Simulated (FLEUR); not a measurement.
NbRh in FLEUR: convergence with Kmax

Input of the first run (Kmax 2.6); the others differ in this setting and in those tied to it:

Contents of inp.xml:

```xml
<?xml version="1.0" encoding="UTF-8" standalone="no"?>
<fleurInput fleurInputVersion="0.39">
   <comment>
      NbRh                                                                                                
   </comment>
   <calculationSetup>
      <cutoffs Kmax="2.6" Gmax="16.5" GmaxXC="16.5" numbands="0"/>
      <scfLoop itmax="60" minDistance="0.00001" maxIterBroyd="15" imix="Anderson" alpha="0.05" precondParam="0.0" spinf="2.0" sdNocoIR="T"/>
      <coreElectrons ctail="T" frcor="F" kcrel="0" coretail_lmax="0"/>
      <xcFunctional name="pbe" relativisticCorrections="F"/>
      <magnetism jspins="1"/>
      <soc l_soc="F" theta="0.0" phi="0.0" spav="F"/>
      <expertModes spex="0" secvar="F"/>
      <geometryOptimization l_f="T" forcealpha="1.0" forcemix="BFGS" epsdisp="0.0005" epsforce="0.0002"/>
      <ldaU l_linMix="F" mixParam="0.05" spinf="1.0"/>
   </calculationSetup>
   <cell>
      <bzIntegration valenceElectrons="30.0" mode="hist" fermiSmearingEnergy="0.00183747">
         <kPointListSelection listName="default-1"/>
         <!-- k-points included here -->
         <xi:include xmlns:xi="http://www.w3.org/2001/XInclude" href="kpts.xml"> </xi:include>
      </bzIntegration>
      <!-- symmetry operations included here -->
      <xi:include xmlns:xi="http://www.w3.org/2001/XInclude" href="sym.xml"> </xi:include>
      <bulkLattice scale="1.0">
         <bravaisMatrix>
            <row-1>    5.3706016461132000     0.0000000000000000     0.0000000000000000</row-1>
            <row-2>    0.0000000000000000     5.3706016461132000     0.0000000000000000</row-2>
            <row-3>    0.0000000000000000     0.0000000000000000     7.1979668086014001</row-3>
         </bravaisMatrix>
      </bulkLattice>
   </cell>
   <atomSpecies>
      <species name="Rhodium (Rh)" element="Rh" atomicNumber="45">
         <mtSphere radius="2.33" gridPoints="781" logIncrement="0.016"/>
         <atomicCutoffs lmax="9" lnonsphr="9"/>
         <electronConfig flipSpins="F">
            <coreConfig>(1s1/2) (2s1/2) (2p1/2) (2p3/2) (3s1/2) (3p1/2) (3p3/2) (3d3/2) (3d5/2)</coreConfig>
            <valenceConfig>(4s1/2) (4p1/2) (4p3/2) (5s1/2) (4d3/2) (4d5/2)</valenceConfig>
            <stateOccupation state="(5s1/2)" spinUp="0.500000" spinDown="0.500000"/>
            <stateOccupation state="(4d3/2)" spinUp="1.600000" spinDown="1.600000"/>
            <stateOccupation state="(4d5/2)" spinUp="2.400000" spinDown="2.400000"/>
         </electronConfig>
         <energyParameters s="5" p="5" d="4" f="4"/>
         <lo type="SCLO" l="0" n="4" eDeriv="0"/>
         <lo type="SCLO" l="1" n="4" eDeriv="0"/>
         <lo type="SCLO" l="1" n="4" eDeriv="1"/>
         <lo type="SCLO" l="2" n="4" eDeriv="2"/>
         <lo type="SCLO" l="3" n="4" eDeriv="2"/>
      </species>
      <species name="Niobium (Nb)" element="Nb" atomicNumber="41">
         <mtSphere radius="2.33" gridPoints="781" logIncrement="0.016"/>
         <atomicCutoffs lmax="9" lnonsphr="9"/>
         <electronConfig flipSpins="F">
            <coreConfig>(1s1/2) (2s1/2) (2p1/2) (2p3/2) (3s1/2) (3p1/2) (3p3/2) (3d3/2) (3d5/2)</coreConfig>
            <valenceConfig>(4s1/2) (4p1/2) (4p3/2) (5s1/2) (4d3/2) (4d5/2)</valenceConfig>
            <stateOccupation state="(5s1/2)" spinUp="0.500000" spinDown="0.500000"/>
            <stateOccupation state="(4d3/2)" spinUp="0.800000" spinDown="0.800000"/>
            <stateOccupation state="(4d5/2)" spinUp="1.200000" spinDown="1.200000"/>
         </electronConfig>
         <energyParameters s="5" p="5" d="4" f="4"/>
         <lo type="SCLO" l="0" n="4" eDeriv="0"/>
         <lo type="SCLO" l="1" n="4" eDeriv="0"/>
         <lo type="SCLO" l="1" n="4" eDeriv="1"/>
         <lo type="SCLO" l="2" n="4" eDeriv="2"/>
         <lo type="SCLO" l="3" n="4" eDeriv="2"/>
      </species>
   </atomSpecies>
   <atomGroups>
      <atomGroup species="Rhodium (Rh)">
         <relPos label="                   1">.4979650000 .4939990000 -.4999220000</relPos>
         <force calculate="T" relaxXYZ="TTT"/>
      </atomGroup>
      <atomGroup species="Niobium (Nb)">
         <relPos label="                   2">-.0011390000 .0143270000 -.0172680000</relPos>
         <force calculate="T" relaxXYZ="TTT"/>
      </atomGroup>
   </atomGroups>
   <output dos="F" band="F" slice="F">
      <checks vchk="F" cdinf="F"/>
      <bandDOS minEnergy="-.5*Htr" maxEnergy="0.5*Htr" sigma="0.015" storeEVData="T"/>
      <vacuumDOS vacdos="F" integ="F" star="F" nstars="0" locx1="0.0" locy1="0.0" locx2="0.0" locy2="0.0" nstm="0" tworkf="0.0"/>
      <unfoldingBand unfoldBand="F" supercellX="1" supercellY="1" supercellZ="1"/>
      <plotting iplot="0" polar="F">
         <plot TwoD="T" vec1="  1.0  0.0  0.0" vec2="  0.0  1.0  0.0" vec3="  0.0  0.0  1.0" zero="  0.0  0.0  0.0" file="plot"/>
      </plotting>
      <chargeDensitySlicing numkpt="0" minEigenval="0.0" maxEigenval="0.0" nnne="0" pallst="F"/>
      <specialOutput eonly="F"/>
      <moessbauerParams electricFieldGradient="T" isomerShift="T" coreHyperfine="T" valenceHyperfine="T"/>
      <magneticCircularDichroism mcd="F" energyLo="-10.0" energyUp="0.0"/>
   </output>
  <!-- We include the file relax.xml here to enable relaxations (see documentation) -->
  <xi:include xmlns:xi="http://www.w3.org/2001/XInclude" href="relax.xml"> <xi:fallback/> </xi:include>
</fleurInput>
```

crystal.txt

```
NbRh
&input cartesian=F /
2.8420000000  0.0000000000  0.0000000000
0.0000000000  2.8420000000  0.0000000000
0.0000000000  0.0000000000  3.8090000000
1.8897261246
1.0 1.0 1.0

2
45 0.4979650000  0.4939990000  0.5000780000
41 -0.0011390000  0.0143270000  -0.0172680000

&kpt div1=4 div2=4 div3=3 gamma=T /
```

Potentials or basis: all-electron, FLAPW.

The run is started by

```bash
$ inpgen -f crystal.txt -profile fastHighL
$ # inp.xml edited to the form shown
$ fleur_MPI
```

The cell isn't the ideal one: atoms moved at random.

Hardware: 1 thread of Arm Neoverse V2, with other jobs on the host.

**Question.** The values tried are 2.6, 3, 3.4, 3.8, 4.2, 4.6, 5, 5.5, loosest first. From which on does the energy stay within 1 meV/atom of the tightest run that finished?

**Answer.** From 5 on.

| Kmax | energy less the tightest run, at zero smearing (meV/atom) | largest force (eV/Å) | SCF cycles | CPU time (s) | peak memory (GiB) |
| --- | --- | --- | --- | --- | --- |
| 2.6 | 2211.08 | 0.318 | 21 | 83 | 0.18 |
| 3 | 512.22 | 0.718 | 22 | 90 | 0.18 |
| 3.4 | 121.69 | 0.681 | 21 | 89 | 0.18 |
| 3.8 | 29.34 | 0.671 | 21 | 95 | 0.18 |
| 4.2 | 5.54 | 0.671 | 21 | 110 | 0.19 |
| 4.6 | 1.17 | 0.670 | 21 | 130 | 0.19 |
| 5 | 0.22 | 0.671 | 21 | 160 | 0.19 |
| 5.5 | 0.00 | 0.671 | 21 | 240 | 0.19 |

Against the tightest run, the largest force stays within 0.005 eV/Å from 3.8 on. The tightest run that finished is the yardstick and may itself not be fully converged.

Caveat, for the tightest run too: the k mesh is coarse (spacing up to 0.55 Å⁻¹), so the values aren't converged.
